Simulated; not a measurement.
# HgF: equation of state

The task here is to estimate one member of a computed series from the others.

Program: an electronic-structure code. Level of theory: DFT PBEsol, scalar-relativistic. These are calculated values, not measurements.

## The system as given

Symmetry: I4/mmm, No. 139, tetragonal system. The conventional cell has a = 3.660 Å, b = 3.660 Å, c = 10.900 Å, α = 90.00°, β = 90.00°, γ = 90.00°. Around Hg (site symmetry 4mm) lie 1 F at 2.31 Å and 1 Hg at 2.42 Å. F (site symmetry 4mm) has 1 Hg at 2.31 Å in its first shell of neighbours.

Structure file:

```cif
data_structure
_symmetry_space_group_name_H-M 'P 1'
_symmetry_Int_Tables_number 1
_cell_length_a 6.0333
_cell_length_b 6.0333
_cell_length_c 6.0333
_cell_angle_alpha 144.686
_cell_angle_beta 144.686
_cell_angle_gamma 50.803
_cell_volume 73.01
loop_
_atom_site_label
_atom_site_type_symbol
_atom_site_fract_x
_atom_site_fract_y
_atom_site_fract_z
_atom_site_occupancy
Hg1 Hg 0.11100 0.11100 0.00000 1
Hg2 Hg 0.88900 0.88900 0.00000 1
F1 F 0.32300 0.32300 0.00000 1
F2 F 0.67700 0.67700 0.00000 1
```

Atoms are numbered in the order of the input: Hg1, Hg2, F3, F4.

Set-up of the first run:

The input, input.yaml:

```yaml
crystal:
  lattice:
    - [-1.8052672384, 1.8052672384, 5.376342322]
    - [1.8052672384, -1.8052672384, 5.376342322]
    - [1.8052672384, 1.8052672384, -5.376342322]
  atoms:
    - { symbol: Hg, position: [0.111, 0.111, 0.0] }
    - { symbol: Hg, position: [0.889, 0.889, 0.0] }
    - { symbol: F, position: [0.323, 0.323, 0.0] }
    - { symbol: F, position: [0.677, 0.677, 0.0] }
kpoints:
  mp_grid: { grid: [10, 10, 10] }
  band_path:
    path:
      - [0.0, 0.0, 0.0]
      - [0.0, 0.0, 0.5]
      - [0.25, 0.25, 0.25]
      - [0.0, 0.5, 0.0]
      - [0.0, 0.0, 0.0]
      - [0.5, 0.5, -0.5]
      - [0.2781870213, 0.7218129787, -0.2781870213]
      - [-0.2781870213, 0.2781870213, 0.2781870213]
      - [0.0, 0.0, 0.0]
    npoints: 5
scf:
  occupations: { method: fermi_dirac, width: 0.02 }
hamiltonian:
  xc: pbesol
  pseudopotentials: { kind: all_electron, lapw: { basis_error: 0.001 } }
output:
  forces: true
  stress: true
  eigenvalues: true
```

On the command line:

```console
$ dft run input.yaml --threads 1 --pin off --max-ram 4096MiB --backend cpu --events-out ev --progress --plain --runs-dir out
```

Among the steps run: Volume × 0.96, LAPW; Volume × 0.96, PAW; Volume × 0.96, crystal datasets; Volume × 0.99, LAPW; Volume × 0.99, PAW; Volume × 0.99, crystal datasets; Volume × 1.02, LAPW; Volume × 1.02, PAW; Volume × 1.02, crystal datasets; Volume × 1.06, LAPW; Volume × 1.06, PAW; Volume × 1.06, crystal datasets.

One of the session's tables, all rows but one given; the rest of the session is left out.

It belongs to the step «The equation of state». 

| method | volume (Å³/atom) | gap on the k mesh (eV) | largest force (eV/Å) |
| --- | --- | --- | --- |
| LAPW | 17.521 | 1.40 | 2.888 |
| LAPW | 18.069 | 1.33 | 2.599 |
| LAPW | 18.617 | 1.27 | 2.344 |
| LAPW | 19.347 | 1.19 | 2.047 |
| PAW | 17.521 | 1.39 | 2.879 |
| PAW | 18.069 | 1.33 | 2.591 |
| PAW | 18.617 | 1.27 | 2.336 |
| PAW | 19.347 | 1.19 | 2.041 |
| crystal datasets | 17.521 | 1.40 | 2.888 |
| crystal datasets | 18.069 | 1.33 | 2.599 |
| crystal datasets | 18.617 | 1.28 | 2.344 |
| crystal datasets | 19.347 | ? | ? |

**Question.** Estimate the row for crystal datasets, 19.347.

The run gave: gap on the k mesh (eV): 1.19; largest force (eV/Å): 2.048.

Limits of these values: Warnings in the runs' records: gradients without spin orbit, crystal datasets made.

Cost: 12 timed runs behind this (inputs of 4 atoms) needed 11 s to 3.9 min of wall time each (median 34 s), on one thread of Arm Neoverse V2. The hosts were shared, and the program was a development build.
